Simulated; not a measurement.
# Al3GaN4: convergence and cost

An exercise on one series of results from a longer session: the logs are not shown, and one member is left open.

Program: an electronic-structure code. Level of theory: DFT PBE, scalar-relativistic, plane waves, PAW for the base; runs at other levels say so in their headings and inputs. These are calculated values, not measurements.

**The structure to begin with**

Symmetry: Pm, No. 6, monoclinic system. Conventional cell: a = 5.038 Å, b = 3.125 Å, c = 5.411 Å, α = 90.00°, β = 90.04°, γ = 90.00°. Around Al (site symmetry m) lie 4 N at 1.87 to 1.90 Å. Around Al (site symmetry m) lie 4 N at 1.89 to 1.90 Å. Ga (site symmetry m) is surrounded by 4 N at 1.93 to 1.96 Å. N (site symmetry m) is surrounded by 3 Al at 1.89 Å and 1 Ga at 1.96 Å. N (site symmetry m) has 4 Al at 1.90 Å as nearest neighbours. Around N (site symmetry m) lie 2 Al at 1.87 to 1.89 Å and 2 Ga at 1.93 Å. Around N (site symmetry m) lie 3 Al at 1.89 to 1.90 Å and 1 Ga at 1.95 Å.

As a file:

```cif
data_structure
_symmetry_space_group_name_H-M 'P 1'
_symmetry_Int_Tables_number 1
_cell_length_a 5.0377
_cell_length_b 3.1254
_cell_length_c 5.4112
_cell_angle_alpha 90.000
_cell_angle_beta 90.036
_cell_angle_gamma 90.000
_cell_volume 85.20
loop_
_atom_site_label
_atom_site_type_symbol
_atom_site_fract_x
_atom_site_fract_y
_atom_site_fract_z
_atom_site_occupancy
Al1 Al 0.50010 0.50000 0.16728 1
Al2 Al 0.00076 0.50000 0.83496 1
Al3 Al 0.00089 0.00000 0.33158 1
Ga1 Ga 0.49971 0.00000 0.66616 1
N1 N 0.11014 0.00000 0.66630 1
N2 N 0.12259 0.50000 0.16717 1
N3 N 0.62590 0.50000 0.84128 1
N4 N 0.62351 0.00000 0.32526 1
```

The structure comes from the Materials Project (structure only); it is used as listed.

**The base run, which the others are set against**

File input.yaml:

```yaml
crystal:
  lattice:
    - [5.0376935905, 0.0, 0.0]
    - [0.0, 3.12543778, 0.0]
    - [-0.0033559659, 0.0, 5.4111720837]
  atoms:
    - { symbol: Al, position: [0.50009873, 0.5, 0.16728039] }
    - { symbol: Al, position: [0.00076357, 0.5, 0.83496431] }
    - { symbol: Al, position: [0.00088655, 0.0, 0.3315828] }
    - { symbol: Ga, position: [0.49971489, 0.0, 0.66616374] }
    - { symbol: "N", position: [0.11013543, 0.0, 0.66629554] }
    - { symbol: "N", position: [0.12258652, 0.5, 0.16717386] }
    - { symbol: "N", position: [0.62590355, 0.5, 0.84127752] }
    - { symbol: "N", position: [0.62350976, 0.0, 0.32526284] }
basis:
  ecutwfc: 420
kpoints:
  mp_grid: { grid: [6, 8, 4] }
hamiltonian:
  xc: pbe
scf:
  occupations: { method: gaussian, width: 0.02 }
output:
  forces: true
  stress: true
  eigenvalues: true
  populations: true
```

Its results, from an earlier run: -867.5758 eV/atom at zero smearing, pressure 5.01 GPa, largest force 0.029 eV/Å, gap on the mesh 3.58 eV, in 7 SCF cycles and 9 s.

Set-up of the first run:

File input.yaml:

```yaml
crystal:
  lattice:
    - [5.0376935905, 0.0, 0.0]
    - [0.0, 3.12543778, 0.0]
    - [-0.0033559659, 0.0, 5.4111720837]
  atoms:
    - { symbol: Al, position: [0.50009873, 0.5, 0.16728039] }
    - { symbol: Al, position: [0.00076357, 0.5, 0.83496431] }
    - { symbol: Al, position: [0.00088655, 0.0, 0.3315828] }
    - { symbol: Ga, position: [0.49971489, 0.0, 0.66616374] }
    - { symbol: "N", position: [0.11013543, 0.0, 0.66629554] }
    - { symbol: "N", position: [0.12258652, 0.5, 0.16717386] }
    - { symbol: "N", position: [0.62590355, 0.5, 0.84127752] }
    - { symbol: "N", position: [0.62350976, 0.0, 0.32526284] }
basis:
  ecutwfc: 420
kpoints:
  mp_grid: { grid: [6, 8, 4] }
hamiltonian:
  xc: lda
scf:
  occupations: { method: gaussian, width: 0.02 }
output:
  forces: true
  stress: true
  eigenvalues: true
relax:
  adjacent_minimum: "off"
  f_tol: 0.01
  max_steps: 60
  cell: { stress_tol: 0.05 }
```

Started as:

```console
$ dft run input.yaml --threads 2 --pin off --max-ram 5120MiB --backend cpu --events-out ev --progress --plain --runs-dir out
```

Steps of the session up to this table: Relaxing with functional LDA; Relaxation, functional: PBEsol; Relaxing with functional PBE; Relaxation, functional: r2SCAN.

One of the session's tables, all rows but one given; the rest of the session is left out.

| functional | a (Å) | b (Å) | c (Å) | volume (Å³/atom) | gap on the mesh (eV) |
| --- | --- | --- | --- | --- | --- |
| LDA | ? | ? | ? | ? | ? |
| PBEsol | 5.043 | 3.130 | 5.418 | 10.69 | 3.48 |
| PBE | 5.083 | 3.151 | 5.455 | 10.92 | 3.37 |
| r2SCAN | 5.038 | 3.125 | 5.410 | 10.65 | 4.15 |

**Question.** Estimate the row for LDA.

The run gave: a (Å): 5.002; b (Å): 3.104; c (Å): 5.372; volume (Å³/atom): 10.43; gap on the mesh (eV): 3.77. In the column «a (Å)» it is the lowest.

The times were taken beside other jobs on the same host; read them as orders of magnitude.

Wall time of the runs with 8 atoms in the input, where recorded: PBE single point, 31 s; PBEsol cell relaxation, 48 s; r2SCAN cell relaxation, 76 s; LDA cell relaxation, 82 s; PBE cell relaxation, 93 s. They ran on 2 threads of Intel Xeon at 2.5 GHz (Skylake/Cascade Lake) or Intel Xeon at 2.7 GHz. This isn't a like-for-like benchmark. The machines were shared with other jobs. The program was a development build.
